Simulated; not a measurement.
NbSi₂: settings compared

Input:

```yaml
crystal:
  lattice:
    - [4.823086, 0.0, 0.0]
    - [-2.411543, 4.176919, 0.0]
    - [0.0, 0.0, 6.628977]
  atoms:
    - { symbol: Si, position: [0.167, 0.334, 0.0] }
    - { symbol: Si, position: [0.833, 0.167, 0.66667] }
    - { symbol: Si, position: [0.666, 0.833, 0.33333] }
    - { symbol: Si, position: [0.833, 0.666, 0.0] }
    - { symbol: Si, position: [0.167, 0.833, 0.66667] }
    - { symbol: Si, position: [0.334, 0.167, 0.33333] }
    - { symbol: Nb, position: [0.5, 0.0, 0.0] }
    - { symbol: Nb, position: [0.5, 0.5, 0.66667] }
    - { symbol: Nb, position: [0.0, 0.5, 0.33333] }
  symmetry: { tolerance: 0.0003 }
kpoints:
  mp_grid: { grid: [4, 4, 3], shift: [0, 0, 0] }
magnetization:
  spin_polarized: false
scf:
  occupations: { method: fermi_dirac }
hamiltonian:
  pseudopotentials: { kind: paw }
  xc: pbe
basis:
  ecutwfc: 420
output:
  forces: true
  stress: true
  eigenvalues: true
  write_density: true
  write_potential: true
  elf: true
  volumetric_format: npy
```

Launch command:

```bash
dft run input.yaml --threads 1 --pin off --max-ram 2560MiB --backend cpu --events-out ev --progress --plain --runs-dir out
```

Origin of the cell: a database entry, scaled a little.

The smearing width isn't typed, so it takes its default of 0.1 eV.

Output of this run (shortened):

```
Warning: the atoms were moved onto the symmetric positions of the space group found under crystal.symmetry.tolerance 3.0e-4 (fractional; no operation is sought that the atoms, as they stand i […]
Pseudopotentials: kind: paw
Pseudopotential: Si, paw, valence charge 4, recommended cutoff 420 eV (normal), Si.paw
Pseudopotential: Nb, paw, valence charge 13, recommended cutoff 420 eV (normal), Nb.paw
Functional definition: PBE
  exchange = pbe_x(kappa = kappa, mu = beta*pi^2/3)
  correlation = pbe_c(beta = beta)
Crystal: 9 atoms, lattice volume = 133.545 Å³
Basis set: ecut = 420 eV, 2567 PW (Γ), exchange–correlation on 72×72×90 points (8 copies of the dense FFT grid, shifted against one another)
Bands: 41, of which v1, the nominal top of the filled ones, is band 32 counted from 1 (31 counted from 0)
Symmetry: 12 space group operations
Space group: P6422 (ITA 181), of the structure as read, at distance tolerance 1.5e-3 Å
[… 5 lines left out …]
Initial density: superposition of atomic densities (neutral atoms: chi_scale 0, normalization atom), corrected by the library's trained network
Functional: x = pbe(κ = 0.804, μ = 0.219515), c = pbe(β = 0.066725)
SCF iter   1: F=—  HF=-17476.645148 eV  Δρ=4.14e-3  dr2=1.71e-2
SCF iter   2: F=—  HF=-17476.645080 eV  Δρ=2.33e-3  dr2=5.13e-3
SCF iter   3: F=—  HF=-17476.645420 eV  Δρ=3.65e-4  dr2=2.19e-4
SCF iter   4: F=—  HF=-17476.645386 eV  Δρ=9.79e-5  dr2=1.26e-5
SCF iter   5: F=—  HF=-17476.645443 eV  Δρ=1.78e-5  dr2=3.49e-7
SCF iter   6: F=-17476.645443 eV  HF=-17476.645443 eV  Δρ=2.48e-6  dr2=6.28e-9
SCF 1 converged in 6 iterations: F = -17476.645443 eV  dr2 = 6.28e-9
SCF converged after 6 iterations
Free energy (F): -17476.645443 eV
Harris-Foulkes:  -17476.645443 eV  (|F-HF|=1.02e-9)
Internal energy: -17476.506950 eV  (E = F + TS)
E sigma→0 (E₀):  -17476.576196 eV
Entropy (-TS):   -0.138493 eV (-15.388 meV/atom)
Fermi energy:    14.278831 eV
--- Per-component energies (eV) ---
  E_band       = -160.839972
  E_kinetic    = 1440.075825
  E_local      = -2840.540539  (includes V_loc(G=0)·N_el)
  E_nonlocal   = 508.547247
  E_hartree    = 999.437403
  E_xc         = -867.130375
  E_vxc        = -932.285415  (∫ρ·V_xc dr)
  E_paw        = -12295.263027  (= ΣΔE_a)
  E_vpaw       = -335.513935  (= ΣTr[D̂ρ^β])
  E_aug_tail   = 0.000065  (compensation charges beyond the density's cutoff)
  E_ewald      = -4421.633548
  E_smearing   = -0.138493  (= −TS)
  Σ components = -17476.645443   (vs F -17476.645443, Δ=0.00e0)
--- Forces (eV/Å), atoms counted from 1 ---
  atom   1  Si     0.000000    -0.681695    -0.000000
  atom   2  Si     0.590365    -0.340847     0.000000
  atom   3  Si     0.590365     0.340847    -0.000000
  atom   4  Si     0.000000     0.681695     0.000000
  atom   5  Si    -0.590365     0.340847    -0.000000
  atom   6  Si    -0.590365    -0.340847     0.000000
  atom   7  Nb     0.000000     0.000000     0.000000
  atom   8  Nb     0.000000    -0.000000     0.000000
  atom   9  Nb    -0.000000     0.000000    -0.000000
  max |Σ_I F_I| component: 2.17e-16 eV/Å
--- Stress (GPa, compression-positive) ---
       -1.351081      -0.000000       0.000000
       -0.000000      -1.351081       0.000000
        0.000000       0.000000       0.710499
  P = ⅓ Tr σ = -0.6639 GPa (-6.639 kbar)
```

The same input was run again with these changes:

1. `hamiltonian.xc` pbe → rpbe
2. `scf.algorithm` default → direct_min
3. `basis.xc_grid` default → 4; `hamiltonian.dispersion` default → d3bj
4. `scf.convergence.dr2_threshold` default → 1.0e-20; `scf.max_iter` default → 100

```
 run        end  SCF iterations  P (GPa)  max force component (eV/Å)  moment (μB)  ΔE(σ→0) (meV/atom)
base  converged               6    -0.66                       0.682            –                   0
   1  converged               6     1.63                       0.704            –                   –
   2  converged               6    -0.66                       0.682            –                0.00
   3  converged               6    -6.90                       0.682            –                   –
   4  converged              15    -0.66                       0.682            –                0.00
```

Energies are compared only where functional, datasets, charge and starting cell are the same.

Caveats of the base run: no moments, though an odd count or open d shells may carry them; the k mesh is coarse if the cell is a metal.

Run 1: forces of this functional can be a tenth off on datasets made under PBE.

The base run ran for 4.1 s of wall time on 1 CPU thread(s) of a shared host, from the program's own first density.
